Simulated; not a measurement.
Crystal: ZrPbO3.

```xyz
5
Lattice="4.2089 0.0000 0.0000 0.0000 4.2089 0.0000 0.0000 0.0000 4.2089" Properties=species:S:1:pos:R:3 pbc="T T T"
Pb    2.1045    2.1045    2.1045
Zr    0.0000    0.0000    0.0000
O     0.0000    2.1045    0.0000
O     0.0000    0.0000    2.1045
O     2.1045    0.0000    0.0000
```

The cell is a database's computed one.

Base run:

| Quantity | Value |
| --- | --- |
| Program | unnamed code |
| Functional | r2SCAN |
| Potentials or basis | built-in PAW |
| Cutoff | 500 eV (not typed: the program's choice for these potentials) |
| k mesh | 6 × 6 × 6 |
| Occupations | fermi-dirac, width 0.05 eV |
| Spin | no spin polarisation |
| Hubbard terms | Zr d U = 2 eV |

Its results: band gap on the k mesh 2.70 eV, indirect (least direct gap 2.84 eV); pressure -4.7 GPa.

**Question.** The run is repeated on the same cell with these changes: hubbard terms from Zr d U = 2 eV to Zr d U = 1 eV. What comes out?

**Answer.** Band gap on the k mesh 2.72 eV, indirect (least direct gap 2.85 eV); pressure -5.1 GPa.

Caveats: spin-orbit coupling is left out, which as a rule narrows the gap of such compounds by several tenths of an eV; the PAW data sets come from PBE, with cores solved anew for the run's functional, which leaves a small shift of forces and pressure; the density of states is complete only up to the lowest level of the last band computed.

A k mesh can miss the band edges.

Cost: of two timed runs behind this (inputs of 5 atoms), the shorter took 8.7 s of wall time and the longer 9 s, on 2 threads of Arm Neoverse V1. Launch command: `dft run input.yaml --threads 2 --pin off --max-ram 5632MiB --backend cpu --events-out ev --progress --plain --runs-dir out`. The hosts were shared, and the program was a development build.
